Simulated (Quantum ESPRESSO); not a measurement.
# NbAgO3: dielectric tensor and Born charges under several settings

```
CELL_PARAMETERS angstrom
4.02399 0.00000 0.00000
0.00000 4.02399 0.00000
0.00000 0.00000 4.02399
ATOMIC_POSITIONS crystal
Ag 0.50000 0.50000 0.50000
Nb 0.00000 0.00000 0.00000
O 0.00000 0.00000 0.50000
O 0.00000 0.50000 0.00000
O 0.50000 0.00000 0.00000
```

The cell comes from a database or a generator and needn't be the stable form of this composition.

All runs used Quantum ESPRESSO 7.5; k mesh 6 × 6 × 6, shifted; given cell; no spin polarisation; occupations smeared at first, fixed for the response.

```tsv
level	potentials	cutoff (eV)	pressure (GPa)	ε∞ (diagonal)	Born charge of atom 1 (e)	sum of the Born charges (e)
LDA	PseudoDojo 0.4.1 SR LDA standard	1170	-15.2	8.14	1.60	0.02
PBEsol	PseudoDojo 0.4.1 SR PBEsol standard	1143	-10.5	8.07	1.59	0.03
WC	PseudoDojo 0.4.1 SR PBE standard	1143	-10.0	8.11	1.59	0.03
BLYP	PseudoDojo 0.4.1 SR PBE standard	1143	?	?	?	?
AM05	PseudoDojo 0.4.1 SR PBE standard	1143	-9.6	8.07	1.59	0.03
```

Task: What stands in the row left open?

Result: Pressure 1.2 GPa; ε∞ 7.73; Born charge of atom 1 1.59 e; sum of the Born charges 0.03 e.

Caveats: the cell is more than 3 GPa from zero pressure, which shifts response properties (some runs); the potentials were made for another functional, which shifts forces and pressure (some runs).

For the row left open. Caveat: the potentials were made for another functional, which shifts forces and pressure.

Timing: 5 timed runs behind this (inputs of 5 atoms) took 14 to 18 min of wall time each (median 16 min), on one thread of Intel Xeon at 2.5 GHz (Skylake/Cascade Lake). The hosts were shared with other jobs, which can slow a run.
